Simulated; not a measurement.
## LaAs (Fm-3m): r²SCAN against PBEsol

```yaml
crystal:
  lattice:
    - [0.00000, 3.10058, 3.10058]
    - [3.10058, 0.00000, 3.10058]
    - [3.10058, 3.10058, 0.00000]
  atoms:
    - { symbol: La, position: [0.50000, 0.50000, 0.50000] }
    - { symbol: As, position: [0.00000, 0.00000, 0.00000] }
```

This cell (29.81 Å³ an atom) was relaxed by PAW under r²SCAN, and each functional gets its own cell relaxed so. Quantity: elastic moduli (Hill averages, relaxed ions; θ_D from sound speeds over directions).

Runs: (1) r²SCAN, all-electron LAPW, scalar-relativistic; k mesh 12×12×12, strains of ±0.003, Fermi-Dirac smearing of 0.080 eV, basis error target 1 meV/atom. (2) PBEsol, all-electron LAPW, scalar-relativistic; k mesh 12×12×12, strains of ±0.005, Fermi-Dirac smearing of 0.050 eV, basis error target 1 meV/atom.

Under r²SCAN: B = 69.5 GPa, G = 43.6 GPa, C11 = 157 GPa, C44 = 32.9 GPa, ν = 0.241, θ_D = 285 K.

Problem. Which way does PBEsol move the volume, and by how much?

Solution. a = 6.111 Å, 28.53 Å³ an atom: 4.3 % smaller.

Problem. What does PBEsol give for these quantities?

Solution. 

```json
{"quantity": "B", "r²SCAN": "69.5 GPa", "PBEsol": "71.0 GPa", "change": "+2 %"}
{"quantity": "G", "r²SCAN": "43.6 GPa", "PBEsol": "42.1 GPa", "change": "-3 %"}
{"quantity": "C11", "r²SCAN": "157 GPa", "PBEsol": "168 GPa", "change": "+7 %"}
{"quantity": "C44", "r²SCAN": "32.9 GPa", "PBEsol": "28.7 GPa", "change": "-13 %"}
{"quantity": "ν", "r²SCAN": "0.241", "PBEsol": "0.252", "change": "+5 %"}
{"quantity": "θ_D", "r²SCAN": "285 K", "PBEsol": "275 K", "change": "-3 %"}
```

Known limits: the gap is closed or tiny at this level, so small that the run used smearing; responses move with mesh and smearing (r²SCAN); responses of metals move with mesh and smearing (PBEsol).

Wall-clock times with 2 atoms in the input: PBEsol elastic-constant run, 4.2 min on one thread of Arm Neoverse V1; r2SCAN elastic-constant run, 4.3 min on one thread of Arm Neoverse V2. Launch command: `dft run input.yaml --threads 1 --pin off --max-ram 2560MiB --backend cpu --events-out ev --progress --plain --runs-dir out`. The times give a sense of scale, and aren't a controlled comparison. The hosts were shared, so the times are rough. The program was a development build.
